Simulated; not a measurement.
## LaSe: strain and displacement

```
La Se
1.0
     0.00000    3.02400    3.02400
     3.02400    0.00000    3.02400
     3.02400    3.02400    0.00000
La Se
1 1
Direct
  0.00000 0.00000 0.00000
  0.50000 0.50000 0.50000
```

Atom numbers follow the list: La1, Se2.

Conventional cell: a = 6.048 Å, b = 6.048 Å, c = 6.048 Å, α = 90.00°, β = 90.00°, γ = 90.00°. La (atom 1) is surrounded by 6 Se at 3.02 Å. Se (atom 2) is surrounded by 6 La at 3.02 Å.

The cell is COD entry 1537354, as deposited and not checked against the literature; nothing was relaxed.

No spin–orbit coupling, which matters for the heavy atoms here.

Theory: DFT, PBE, all-electron LAPW, scalar-relativistic.

Settings: a Γ-centred 7×7×7 k mesh, Fermi–Dirac smearing of 0.02 eV, basis error target 0.25 meV/atom, no spin polarisation.

The unchanged cell is at 2.17 GPa.

In a metal, stresses and small energies carry noise from the k mesh.

x, y and z are the Cartesian axes of the cell as listed; fractional coordinates follow a strain, and an engineering shear is twice the off-diagonal strain component.

Q: One change gave: energy change +2 meV/atom; stress change (xx, yy, zz, yz, xz, xy) -0.01, -0.01, -0.01, -0.30, -0.30, -0.30 GPa, compression positive. Which change was it?
A. z strained by -1.5 % at fixed volume
B. atom 2 (Se) moved by (0.0000, 0.0000, 0.0800) Å
C. equal xy, yz and zx engineering shear strains of +3 %

A: C. For z strained by -1.5 % at fixed volume: energy change +5 meV/atom; stress change (xx, yy, zz, yz, xz, xy) -1.20, -1.20, 2.70, 0.00, 0.00, 0.00 GPa, compression positive. For atom 2 (Se) moved by (0.0000, 0.0000, 0.0800) Å: energy change +10 meV/atom; stress change (xx, yy, zz, yz, xz, xy) 0.00, 0.00, 0.52, 0.00, 0.00, 0.00 GPa, compression positive; change of the force on Se2 (0.000, 0.000, -0.505) eV/Å.

Q: What force constant does this one finite step give for Se2 along its displacement (all its periodic images move with it)?

A: k = −ΔF·u/|u|² = 6.31 eV/Å², so the force pulls the atom back.

Cost: 4 timed runs behind this (inputs of 2 atoms) needed 15 to 47 s of wall time each, on one thread (processor not recorded). Launch command of the longest: `dft run input.yaml --threads 1 --pin off --max-ram 2048MiB --backend cpu --events-out ev --progress --plain --runs-dir out`. The program was a development build.
